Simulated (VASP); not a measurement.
A run of VASP 6.6.1:

File INCAR:

```
PREC = Accurate
ENCUT = 520
EDIFF = 1E-6
ISMEAR = 0
SIGMA = 0.01
LREAL = F
LASPH = T
NELM = 100
ALGO = Fast
ISIF = 2
LWAVE = F
LCHARG = F
GGA = PE
IVDW = 12
NBANDS = 17
```

The input KPOINTS:

```
regular mesh
0
Gamma
  12 12 12
```

POSCAR

```
GeSe
1.0
    0.0000000000      2.8201605656      2.8201605656
    2.8201605656      0.0000000000      2.8201605656
    2.8201605656      2.8201605656      0.0000000000
Ge Se
1 1
Direct
    0.0000000000      0.0000000000      0.0000000000
    0.5000000000      0.5000000000      0.5000000000
```

Potentials or basis: VASP PAW PBE potentials, release 64 (Ge_d, Se).

The run is started by

```console
$ cat potpaw_PBE.64/Ge_d/POTCAR potpaw_PBE.64/Se/POTCAR > POTCAR
$ mpirun -np 1 vasp_std > vasp.out
```

Hardware: 1 thread of Intel(R) Xeon(R) Platinum 8559C (Emerald Rapids) (shared host).

Question: Estimate the wall time of this run.

Answer: It took 30 s on 1 thread of Intel(R) Xeon(R) Platinum 8559C (Emerald Rapids) (shared host), peak memory 0.21 GiB. Counts: scf iterations 12, k points 72.
